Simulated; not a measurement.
# ZrSi under changes of volume

One of the cells (17.488 Å³/atom); the others are scaled copies at fixed shape and fractional positions:

```
Zr Si
1.0
     1.88200   -4.95850    0.00000
     1.88200    4.95850    0.00000
     0.00000    0.00000    3.74800
Zr Si
2 2
Cartesian
  1.8820 -1.4439 0.9370
  1.8820 1.4439 2.8110
  1.8820 -4.1889 0.9370
  1.8820 4.1889 2.8110
```

| Property | Result |
| --- | --- |
| Program | unnamed code |
| Functional | PBE |
| Potentials or basis | built-in PAW |
| Cutoff | 420 eV (not typed: the program's choice for these potentials) |
| k mesh | 8 × 8 × 7 |
| Occupations | fermi-dirac, width 0.05 eV |
| Spin | no spin polarisation |

```csv
volume (Å³/atom),energy over the lowest point (meV/atom),pressure (GPa),largest force (eV/Å)
16.439,45.36,12.4,0.111
16.788,22.61,8.5,0.108
17.138,7.98,5.0,0.108
17.488,0.68,1.8,0.109
17.838,0.00,-1.1,0.111
18.187,5.30,-3.7,0.114
18.537,?,?,?
```

Problem. What does the run at 18.537 Å³/atom give?

Solution. Energy over the lowest point 15.98 meV/atom; pressure -6.0 GPa; largest force 0.119 eV/Å.

Worked out: A Birch-Murnaghan fit of order 3 (a polynomial in V^(-2/3)) to the other rows has its minimum at 17.70 Å³/atom with B0 = V·E''(V) = 144 GPa and B' = 4.2 at fixed shape and positions, which overstates the stiffness. It gives 15.98 meV/atom at 18.537 Å³/atom, against the run's 15.98, and -dE/dV = -6.0 GPa, against -6.0.

Energies are extrapolated to zero smearing.

Run times: 7 timed runs behind this (PBE single point; inputs of 4 atoms) took 3.1 to 4.3 s of wall time each (median 3.8 s), on 2 threads of Intel Xeon at 2.7 GHz. Launch command: `dft run input.yaml --threads 2 --pin off --max-ram 5120MiB --backend cpu --events-out ev --progress --plain --runs-dir out`. The hosts were shared, and the program was a development build.
